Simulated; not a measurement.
YN (P6_3/mmc) from a database of computed structures, relaxed with r2SCAN, was run under altered settings. All numbers are computed, without spin polarisation but where a row says otherwise.

```
CELL_PARAMETERS angstrom
4.01900 0.00000 0.00000
-2.00950 3.48056 0.00000
0.00000 0.00000 4.90399
ATOMIC_POSITIONS crystal
Y 0.33333 0.66667 0.75000
Y 0.66667 0.33333 0.25000
N 0.33333 0.66667 0.25000
N 0.66667 0.33333 0.75000
```

The base run's other keys:
```yaml
kpoints:
  mp_grid: { grid: [6, 6, 4] }
hamiltonian:
  xc: pbe
scf:
  occupations: { method: fixed }
  n_extra_bands: 5
```

It takes 6 iterations with 1373 plane waves at 420 eV and 21 k points, and leaves a mean stress of +0.88 GPa. The gap over this mesh is 0.724 eV. It ran on 4 threads of Intel(R) Xeon(R) Processor @ 2.50GHz (Skylake/Cascade Lake), on a shared host.

Outcomes, with energy and stress as changes against the base:
```tsv
setting	outcome	ΔF (meV/atom)	Δ mean stress (GPa)	gap on the mesh (eV)	iterations	wall time
basis.ecutrho_ratio: 12	converged	0.0	0.00	0.723	6	1.9 s
scf.mixing.beta: 0.05	converged	0.0	0.00	0.723	9	1.6 s
scf.mixing.ndim: 30	converged	0.0	0.00	0.723	6	1.5 s
scf.occupations: gaussian 0.5	converged	-0.5	-0.01	0.728	6	1.3 s
kpoints.mp_grid.grid: [8, 8, 1]	converged	+932	+10.78	0.580	7	1.1 s
kpoints.mp_grid.grid: [3, 3, 3]	converged	-1.5	-0.14	0.729	7	0.83 s
scf.eigensolver.kind: dense	cut off	–	–	–	4	58 s
scf.occupations: cold 0.05	converged	0.0	0.00	0.723	6	1.5 s
basis.xc_grid: 1	converged	0.0	0.00	0.723	6	1.4 s
scf.occupations: gaussian 0.001	converged	0.0	0.00	0.723	6	1.8 s
scf.n_extra_bands: 0	converged	0.0	0.00	0.723	6	1.4 s
scf.n_bands: 12	refused	–	–	–	–	0.05 s
```
A dash marks a value that wasn't obtained or can't be compared. «Cut off» means the job's short time limit, which needn't be the setting's fault. Stress is positive in compression. The base took 1.4 s.

- kpoints.mp_grid.grid: [8, 8, 1]. The free energy moves by +932 meV an atom, the mean stress by +10.78 GPa (single components by up to 41.9) and the gap on the mesh by -0.143 eV (to 0.580). The mesh is too coarse.
- kpoints.mp_grid.grid: [3, 3, 3]. The free energy moves by -1.5 meV an atom, the mean stress by -0.14 GPa and the gap on the mesh by +0.006 eV (to 0.729). The mesh is too coarse.
- scf.eigensolver.kind: dense. The run had no result when its short time limit came, after 4 iterations (the base needs 6). Error: SIGTERM received: cancelled by the caller after 4 completed SCF iterations
- scf.n_bands: 12. The program doesn't start. Error: YAML parse error: line 18 column 3: unknown field `n_bands`, expected one of max_iter, algorithm, n_extra_bands, self_checks, convergence, lower_state_search, omitted_lower_state_checks, lower_solution_reach, mixing, occupations, eigensolver, initial_density, exx

Within 1 meV an atom, 0.1 GPa and 0.005 eV of the base stay: basis.ecutrho_ratio: 12; scf.mixing.beta: 0.05; scf.mixing.ndim: 30; scf.occupations: gaussian 0.5; scf.occupations: cold 0.05; basis.xc_grid: 1; scf.occupations: gaussian 0.001; scf.n_extra_bands: 0.
